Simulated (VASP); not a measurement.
Here is a VASP 6.6.1 calculation.

INCAR

```
SYSTEM = EuO
PREC = Accurate ; ENCUT = 520
EDIFF = 1E-7 ; ISMEAR = 0
SIGMA = 0.1 ; LREAL = .FALSE.
LASPH = .TRUE. ; NELM = 150
ALGO = Normal ; ISIF = 2
LWAVE = .FALSE. ; LCHARG = .FALSE.
ISPIN = 2 ; MAGMOM = 7.45 0
LORBIT = 11 ; LMAXMIX = 6
GGA = PE ; NBANDS = 22
```

KPOINTS

```
Automatic mesh
0
G
  14 14 14
  0 0 0
```

POSCAR

```
EuO
1.0
    0.0000000000      2.5320197653      2.5320197653
    2.5320197653      0.0000000000      2.5320197653
    2.5320197653      2.5320197653      0.0000000000
Eu O
1 1
Direct
    0.0000000000      0.0000000000      0.0000000000
    0.5000000000      0.5000000000      0.5000000000
```

Potentials or basis: VASP PAW PBE potentials, release 64 (Eu, O).

Run with:

```console
$ cat potpaw_PBE.64/Eu/POTCAR potpaw_PBE.64/O/POTCAR > POTCAR
$ mpirun -np 1 vasp_std > vasp.out
```

Question: What does it give for the net moment?

Answer: 6.94 μB per cell.

Question: Estimate the band gap on the k mesh.

Answer: None (metal or under the smearing width).

Question: What does it give for the pressure?

Answer: -0.5 GPa.

Caveat: spin-orbit coupling is left out, which moves the levels of the heavy elements; a cell with one magnetic atom can't hold antiferromagnetic order, which such compounds often take; without U or exact exchange the f levels are misplaced, which can close gaps and shift moments and volumes. The state reached can hang on the start; a lower one may exist.

**Measured values to compare with.**

From a printed reference work, monograph, for a bulk crystal of EuO at 300 K: band gap 1.115 eV (optical).

Against the measured gap of EuO, 1.115 eV (optical; 300 K; a printed reference work, monograph), the calculated 0.00 eV is off by -1.11 eV. So large a miss can be the level of theory's own, or it may mean another phase, state or a wrong row. Spin-orbit coupling on Eu is left out. The value is that of PBE on a finite k mesh, which can miss the band edges, without temperature or zero-point motion. Semilocal functionals fall short of measured gaps as a rule. The run's magnetic order (collinear spin, typed start) needn't be the measured crystal's.

The PBE single point behind this (2 atoms in its input) took 2.8 min of wall time on one MPI rank of Intel Xeon Platinum 8375C (Ice Lake). The host was shared with other jobs, which can slow a run.
